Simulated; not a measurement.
TaCuN2:

```
Ta Cu N
1.0
     1.56800    0.90529    5.81267
    -1.56800    0.90529    5.81267
     0.00000   -1.81057    5.81267
Ta Cu N
1 1 2
Direct
  0.50000 0.50000 0.50000
  0.00000 0.00000 0.00000
  0.88100 0.88100 0.88100
  0.11900 0.11900 0.11900
```

```yaml
Program: an electronic-structure code
Task: relaxation of cell and atoms
Functional: PBEsol
Potentials_or_basis: all-electron LAPW, scalar-relativistic
Basis_error_allowed: 0.002 eV/atom
k_mesh: 10 × 10 × 10
Occupations: fermi-dirac, width 0.05 eV
Spin: no spin polarisation
```

At the start: volume 12.38 Å³/atom.

How do energy, volume and symmetry change on relaxing?

Over 7 steps the energy falls by 380.7 meV/atom and the volume is 12.20 Å³/atom (-1.5 %); space group R-3m (No. 166, to 0.05 Å).

Step by step:
| step | energy change (eV) | largest force (eV/Å) | volume (Å³) |
| --- | --- | --- | --- |
| 1 | 0.0000 | 6.3825 | 49.51 |
| 2 | -1.3593 | 1.0645 | 50.54 |
| 3 | -1.5158 | 0.3224 | 48.38 |
| 4 | -1.5217 | 0.1033 | 48.94 |
| 5 | -1.5225 | 0.0017 | 48.78 |
| 6 | -1.5225 | 0.0015 | 48.78 |
| 7 | -1.5227 | 0.0016 | 48.78 |

Final structure:
```yaml
crystal:
  lattice:
    - [1.56079, 0.90112, 5.78048]
    - [-1.56079, 0.90112, 5.78048]
    - [0.00000, -1.80224, 5.78048]
  atoms:
    - { symbol: Ta, position: [0.50000, 0.50000, 0.50000] }
    - { symbol: Cu, position: [0.00000, 0.00000, 0.00000] }
    - { symbol: N, position: [0.89443, 0.89443, 0.89443] }
    - { symbol: N, position: [0.10557, 0.10557, 0.10557] }
```

Time and hardware: the PBEsol cell relaxation behind this (4 atoms in its input) took 6.4 min on 2 threads of Intel Xeon Platinum 8259CL (Skylake/Cascade Lake), with a peak memory of 1.4 GiB. Launch command: `dft run input.yaml --threads 2 --pin off --max-ram 8192MiB --backend cpu --events-out ev --progress --plain --runs-dir out`. The host was shared, and the program was a development build.
